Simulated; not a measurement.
**PtCl2: the band gap up the ladder of functionals**

The task here is to estimate one member of a computed series from the others.

The runs shown are made with an electronic-structure code. PAW datasets, plane waves. Calculated at 0 K for a non-magnetic cell.

**The system as given**

The cell was relaxed beforehand with r2SCAN+rVV10.

Space group R-3m (No. 166), trigonal; conventional cell a = 13.025 Å, c = 8.589 Å, 23.37 Å³ an atom. Around Pt lie 4 Cl at 2.31–2.32 Å; around Cl lie 2 Pt at 2.31 Å; around Cl lie 2 Pt at 2.32 Å.

As a file:

Space group R-3m:H (No. 166). a = 13.025 Å, b = 13.025 Å, c = 8.589 Å, α = 90.00°, β = 90.00°, γ = 120.00°
| atom | site | symmetry | x | y | z |
| --- | --- | --- | --- | --- | --- |
| Pt | 18h | .m | 0.0854 | 0.1708 | 0.8385 |
| Cl | 18f | .2 | 0.9161 | 0.5828 | 0.3333 |
| Cl | 18h | .m | 0.0839 | 0.9161 | 0.3140 |

The first run:

The input, input.yaml:

```yaml
crystal:
  lattice:
    - [6.5126665739, 3.7600897996, 2.8630669049]
    - [-6.5126665739, 3.7600897996, 2.8630669049]
    - [0.0, -7.5201795991, 2.863066905]
  atoms:
    - { symbol: Pt, position: [0.9239505118, 0.9239505118, 0.6677456646] }
    - { symbol: Pt, position: [0.9239505118, 0.6677456646, 0.9239505118] }
    - { symbol: Pt, position: [0.6677456646, 0.9239505118, 0.9239505118] }
    - { symbol: Pt, position: [0.3322543354, 0.0760494882, 0.0760494882] }
    - { symbol: Pt, position: [0.0760494882, 0.0760494882, 0.3322543354] }
    - { symbol: Pt, position: [0.0760494882, 0.3322543354, 0.0760494882] }
    - { symbol: Cl, position: [0.2494485803, 0.0, 0.7505514197] }
    - { symbol: Cl, position: [0.0, 0.7505514197, 0.2494485803] }
    - { symbol: Cl, position: [0.7505514197, 0.2494485803, 0.0] }
    - { symbol: Cl, position: [0.7505514197, 0.0, 0.2494485803] }
    - { symbol: Cl, position: [0.0, 0.2494485803, 0.7505514197] }
    - { symbol: Cl, position: [0.2494485803, 0.7505514197, 0.0] }
    - { symbol: Cl, position: [0.3979268383, 0.1462241581, 0.3979268383] }
    - { symbol: Cl, position: [0.3979268383, 0.3979268383, 0.1462241581] }
    - { symbol: Cl, position: [0.1462241581, 0.3979268383, 0.3979268383] }
    - { symbol: Cl, position: [0.8537758419, 0.6020731617, 0.6020731617] }
    - { symbol: Cl, position: [0.6020731617, 0.8537758419, 0.6020731617] }
    - { symbol: Cl, position: [0.6020731617, 0.6020731617, 0.8537758419] }
kpoints:
  mp_grid: { grid: [4, 4, 4] }
  band_path:
    path:
      - [[0.0, 0.0, 0.0], [0.5, -4.286496769836e-17, -1.902608240932e-17], [0.5, -0.5, 0.5], [0.2632974075427, -0.7367025924573, 0.2632974075427]]
      - [[0.2632974075427, 0.2632974075427, 0.2632974075427], [0.0, 0.0, 0.0], [0.5, -0.5, -2.188180839905e-34]]
    npoints: 10
hamiltonian:
  xc: pbe
scf:
  occupations: { method: fermi_dirac, width: 0.02 }
  n_extra_bands: 8
output:
  forces: true
  stress: true
  eigenvalues: true
```

Among the steps run: PBE bands along the symmetry lines; r2SCAN at the same geometry; Single point with HSE06; PBE+SOC; PBE0.

One of the session's tables, all rows but one given; the rest of the session is left out.

| level | gap (eV) |
| --- | --- |
| PBE | 1.54 |
| r2SCAN | 1.85 |
| HSE06 | 3.01 |
| PBE+SOC | ? |
| PBE0 | 3.78 |

Estimate the missing values for PBE+SOC.

**Answer.** gap (eV): 1.34. In the column «gap (eV)» it is the lowest.

Meshes: PBE 4×4×4, r2SCAN 4×4×4, HSE06 2×2×2, PBE+SOC 4×4×4, PBE0 2×2×2

In words: The gap runs from 1.34 eV (PBE+SOC) to 3.78 eV (PBE0). Against HSE06, PBE is short by 1.47 eV, at 51 % of it, and r2SCAN 61 %. PBE0 lies 0.76 eV above HSE06, which differs from it by screening the long-range exchange.

To keep in mind: Warnings in the runs' records: stress scf threshold loose, stress exchange threshold loose.

Run times: 5 timed runs behind this (inputs of 18 atoms) needed 3.8 to 27 s of wall time each (median 5.8 s), on one NVIDIA H100 GPU, with 4 threads of AMD EPYC 7R13 (Zen 3). For example: r2SCAN single point, 3.8 s; PBE band structure, 4.2 s; PBE0 single point, 22 s; HSE06 single point, 27 s. Each time covers all that its run computed. The hosts were shared, and the program was a development build.
